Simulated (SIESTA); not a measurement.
NiS under changes of volume

One of the cells (13.562 Å³/atom); the others are scaled copies at fixed shape and fractional positions:

```
Ni S
1.0
     3.42500    0.00000    0.00000
    -1.71250    2.96614    0.00000
     0.00000    0.00000    5.34000
Ni S
2 2
Direct
  0.00000 0.00000 0.50000
  0.00000 0.00000 0.00000
  0.66667 0.33333 0.75000
  0.33333 0.66667 0.25000
```

```yaml
Program: SIESTA 5.4.2
Functional: PBEsol
Potentials_or_basis: PseudoDojo 0.4 standard (PBEsol files)
Basis: DZP (energy shift 0.003 Ry; two zetas on semicore shells)
Grid_cutoff: 800 Ry
Energy_shift: 0.003 Ry
k_mesh: 7 × 7 × 4
Occupations: fermi-dirac, width 0.05 eV
Spin: collinear spin, ferromagnetic start
Starting_moments: "[1.0, 1.0, 0.0, 0.0] μB"
```

```tsv
volume (Å³/atom)	energy over the lowest point (meV/atom)	pressure (GPa)
12.749	0.00	0.4
13.020	2.36	-2.9
13.291	10.05	-5.8
13.562	22.38	-8.5
13.834	?	?
14.105	59.17	-12.9
14.376	82.84	-14.8
```

Problem. What does the run at 13.834 Å³/atom give?

Solution. Energy over the lowest point 38.92 meV/atom; pressure -10.8 GPa.

Worked out: A Birch-Murnaghan fit of order 3 (a polynomial in V^(-2/3)) to the other rows has its minimum at 12.77 Å³/atom with B0 = V·E''(V) = 161 GPa and B' = 4.3 at fixed shape and positions, which overstates the stiffness. It gives 38.93 meV/atom at 13.834 Å³/atom, against the run's 38.92, and -dE/dV = -10.9 GPa, against -10.8.

Energies are extrapolated to zero smearing.

Caveats: short orbitals over semicore shells can move pressures by several GPa; the basis of atomic orbitals isn't converged, which shifts pressures, moduli and gaps.

Run times: 7 timed runs behind this (PBEsol single point; inputs of 4 atoms) took 1.7 to 1.9 min of wall time each (median 1.8 min), on one thread of Arm Neoverse V2. Launch command of the longest: `siesta < NiS.fdf > NiS.out 2>&1`. The hosts were shared with other jobs, which can slow a run.
